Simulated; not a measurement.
**CdCl$_{2}$: course of a relaxation**

These are results of DFT PBE+D3(BJ), scalar-relativistic, plane waves, PAW, not measurements. Settings: 420 eV cutoff, 9×9×9 k-mesh, Gaussian smearing of 0.02 eV, no spin polarisation.

What was changed in NiCl2: Ni → Cd on all its sites, cell and atoms relaxed.

Command:

```bash
dft run input.yaml --threads 1 --pin off --max-ram 1331MiB --backend cpu --events-out ev --progress --plain --runs-dir out
```

Input:

```yaml
crystal:
  lattice:
    - [1.9240385759, 1.1108441897, 5.9426463217]
    - [-1.9240385759, 1.1108441897, 5.9426463217]
    - [0.0, -2.2216883795, 5.9426463217]
  atoms:
    - { symbol: Cd, position: [0.0, 0.0, 0.0] }
    - { symbol: Cl, position: [0.2521941645, 0.2521941645, 0.2521941645] }
    - { symbol: Cl, position: [0.7478058355, 0.7478058355, 0.7478058355] }
basis:
  ecutwfc: 420
kpoints:
  mp_grid: { grid: [9, 9, 9] }
hamiltonian:
  xc: pbe
  dispersion: d3bj
scf:
  occupations: { method: gaussian, width: 0.02 }
output:
  forces: true
  stress: true
  eigenvalues: true
relax:
  adjacent_minimum: "off"
  f_tol: 0.01
  max_steps: 60
  cell: { stress_tol: 0.1 }
```

F is the free energy. Steps run on the plane waves of an earlier cell, but the last one, and at times one on the way, on a freshly chosen basis, so a repeated geometry can differ a little in energy.

Steps:

```csv
step,F − F(1) (eV),largest force component (eV/Å),V (Å³/atom),P (GPa)
1,0.0000,0.018,25.403,0.02
2,-0.0006,0.025,25.252,-0.10
3,-0.0009,0.013,25.199,-0.06
4,-0.0010,0.001,25.153,-0.01
5,-0.0009,0.001,25.153,-0.01
```

Relaxed structure:

```cif
data_structure
_symmetry_space_group_name_H-M 'P 1'
_symmetry_Int_Tables_number 1
_cell_length_a 6.2670
_cell_length_b 6.2670
_cell_length_c 6.2670
_cell_angle_alpha 35.841
_cell_angle_beta 35.841
_cell_angle_gamma 35.841
_cell_volume 75.46
loop_
_atom_site_label
_atom_site_type_symbol
_atom_site_fract_x
_atom_site_fract_y
_atom_site_fract_z
_atom_site_occupancy
Cd1 Cd 0.00000 0.00000 0.00000 1
Cl1 Cl 0.25131 0.25131 0.25131 1
Cl2 Cl 0.74869 0.74869 0.74869 1
```

It takes space group R-3m (No. 166, trigonal). Conventional cell: a = 3.857 Å, b = 3.857 Å, c = 17.574 Å, α = 90.00°, β = 90.00°, γ = 120.00°. Around Cd (site symmetry -3m) lie 6 Cl at 2.65 Å. Cl (site symmetry 3m) is surrounded by 3 Cd at 2.65 Å.

The run converged. The run took about 13 core-seconds.